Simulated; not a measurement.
Runs of the program on Au. The structure is orthorhombic, space group Cmcm (No. 63). Conventional cell: a = 2.823 Å, b = 5.112 Å, c = 4.893 Å, α = 90.00°, β = 90.00°, γ = 90.00°. Au (site symmetry m2m) has 12 Au at 2.82 to 2.97 Å as nearest neighbours. This isn't the form of Au at room conditions, which is fcc.

```tsv
task	level	cell	cutoff (eV)	basis error allowed	gap on the mesh (eV)	pressure (GPa)	V0 of scaled cells (Å³/atom)	B0 (GPa)	largest force (eV/Å)
single point	PBEsol	atoms moved at random, drawn with an rms of 0.05 Å	261	0.001 eV/atom	none	-5.1	-	-	0.28
equation of state	PBEsol	as given	-	0.0005 eV/atom	-	-	17.07	172	-
single point	PBEsol	as given	261	0.001 eV/atom	none	(a)	-	-	0.02
equation of state	r2SCAN	as given	-	0.001 eV/atom	-	-	17.61	(b)	-
```

Alike in all rows: potentials or basis all-electron LAPW, scalar-relativistic; no spin polarisation; k mesh 11 × 11 × 6; smearing fermi-dirac 0.05 eV.

Task: Fill in the values left out.

Result: (a) -5.3; (b) 152.

Caveats: the cell was scaled at fixed shape and fractional positions, which overstates the stiffness of a crystal with free parameters, most of all of layers and chains (some runs).

A k mesh can miss the band edges, and the runs leave out spin-orbit coupling on Au.

A gap of «none» marks a metal or a gap under the smearing width.

Wall time of the runs with 2 atoms in the input: PBEsol single point (2 runs), 52 s to 2 min each on one thread of AMD EPYC 7R43 (Zen 3); PBEsol equation of state, 5.8 min on one thread of AMD EPYC 7R43 (Zen 3); r2SCAN equation of state, 15 min on one thread of Intel Xeon at 2.5 GHz (Skylake/Cascade Lake). The times give a sense of scale, and aren't a controlled comparison. The hosts were shared, and the program was a development build.
